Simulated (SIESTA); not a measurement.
CsAu:

```xyz
2
Lattice="4.2580 0.0000 0.0000 0.0000 4.2580 0.0000 0.0000 0.0000 4.2580" Properties=species:S:1:pos:R:3 pbc="T T T"
Au    0.0000    0.0000    0.0000
Cs    2.1290    2.1290    2.1290
```

Base run:

```yaml
Program: SIESTA 5.4.2
Functional: LDA
Potentials_or_basis: PseudoDojo 0.4 standard (LDA files)
Basis: DZP (energy shift 0.003 Ry; two zetas on semicore shells; d shell added on Cs)
Grid_cutoff: 800 Ry
Energy_shift: 0.003 Ry
k_mesh: 6 × 6 × 6
Occupations: fermi-dirac, width 0.05 eV
Spin: no spin polarisation
```

Its results: band gap on the k mesh 0.70 eV, indirect (least direct gap 1.38 eV); pressure -3.7 GPa.

Problem. The run is repeated on the same cell with these changes: functional from LDA to PBEsol; potentials or basis from PseudoDojo 0.4 standard (LDA files) to PseudoDojo 0.4 standard (PBEsol files). What comes out?

Solution. Band gap on the k mesh 0.68 eV, indirect (least direct gap 1.33 eV); pressure -2.4 GPa.

Caveats: short orbitals over semicore shells can move pressures by several GPa; spin-orbit coupling is left out, which moves the levels of the heavy elements; the basis of atomic orbitals isn't converged, which shifts pressures, moduli and gaps.

Not every run made on this cell is shown here.

Wall times with 2 atoms in the input: LDA band structure, 57 s; PBEsol band structure, 61 s. They ran on one thread of Arm Neoverse V1. This isn't a like-for-like benchmark. The hosts were shared with other jobs.
